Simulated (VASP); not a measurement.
The system is Ni3Ge.

```
Ni Ge
1.0
     3.53033    0.00000    0.00000
     0.00000    3.53033    0.00000
     0.00000    0.00000    3.53033
Ni Ge
3 1
Direct
  0.50000 0.00000 0.50000
  0.00000 0.50000 0.50000
  0.50000 0.50000 0.00000
  0.00000 0.00000 0.00000
```

The cell comes from a database or a generator and needn't be the stable form of this composition.

Base run:

| Item | Value |
| --- | --- |
| Program | VASP 6.6.1 |
| Functional | r2SCAN |
| Potentials or basis | VASP PAW PBE potentials, release 64 (Ni, Ge_d) |
| Cutoff | 520 eV |
| k mesh | 12 × 12 × 12 |
| Occupations | gaussian, width 0.1 eV |
| Spin | no spin polarisation |

Its results: band gap on the k mesh none (metal or under the smearing width); pressure 0.8 GPa.

Question: The run is repeated on the same cell with these changes: functional from r2SCAN to PBE. What comes out?

Answer: Band gap on the k mesh none (metal or under the smearing width); pressure 8.7 GPa.

Caveats: the PAW data sets were made with another functional, which shifts forces and pressure a little (some runs).

Wall time of the runs with 4 atoms in the input: PBE single point, 38 s; r2SCAN single point, 2.5 min. They ran on one MPI rank of Intel Xeon 6975P-C (Granite Rapids). Launch command: `mpirun -np 1 vasp_std > vasp.out`. Each time covers all that its run computed. The hosts were shared, so the times are rough.
